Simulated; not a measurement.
Here is a calculation.

Contents of input.yaml:

```yaml
crystal:
  lattice:
    - [2.97, 0.0, 0.0]
    - [-1.485, 2.5720954492, 0.0]
    - [0.0, 0.0, 3.07]
  atoms:
    - { symbol: Cr, position: [0.0, 0.0, 0.0], spin: 3.0 }
    - { symbol: B, position: [0.6666666667, 0.3333333333, 0.5] }
    - { symbol: B, position: [0.3333333333, 0.6666666667, 0.5] }
hamiltonian:
  xc: pbesol
  pseudopotentials: { kind: paw }
  hubbard: { sites: [{ species: Cr, l: d, u_eff: 1.0 }] }
magnetization:
  spin_polarized: true
kpoints:
  mp_grid: { grid: [10, 10, 9] }
scf:
  occupations: { method: fermi_dirac, width: 0.05 }
  n_extra_bands: 7
output:
  forces: true
  stress: true
  eigenvalues: true
  dos: { projected: true, de: 0.05, nscf_kmesh: { grid: [15, 15, 14] } }
  write_density: true
  write_potential: true
  elf: true
  volumetric_format: npy
```

Potentials or basis: built-in PAW.

Launch:

```bash
$ dft run input.yaml --threads 2 --pin off --max-ram 5632MiB --backend cpu --events-out ev --progress --plain --runs-dir out
```

Question: Estimate the pressure.

Answer: -4.1 GPa.

Question: What does it give for the site moments?

Answer: Cr +1.82; B -0.04 μB.

Question: Predict the net moment.

Answer: 1.88 μB per cell.

Question: Estimate the band gap on the k mesh.

Answer: None (metal or under the smearing width).

Stress tensor (GPa, compression positive):
```
-2.14  0.00  0.00
 0.00 -2.14  0.00
 0.00  0.00 -8.15
```

Caveat: the magnetic or orbital state may not be the lowest; a cell with one magnetic atom can't hold antiferromagnetic order, which such compounds often take; the PAW data sets come from PBE, with cores solved anew for the run's functional, which leaves a small shift of forces and pressure; the U is typed as a test and isn't derived for this compound. The state reached can hang on the start; a lower one may exist.

Cost: the run behind this (3 atoms in its input) took 7.3 s (wall time) on 2 threads of Arm Neoverse V2, with a peak memory of 0.36 GiB. The host was shared with other jobs. The program was a development build.
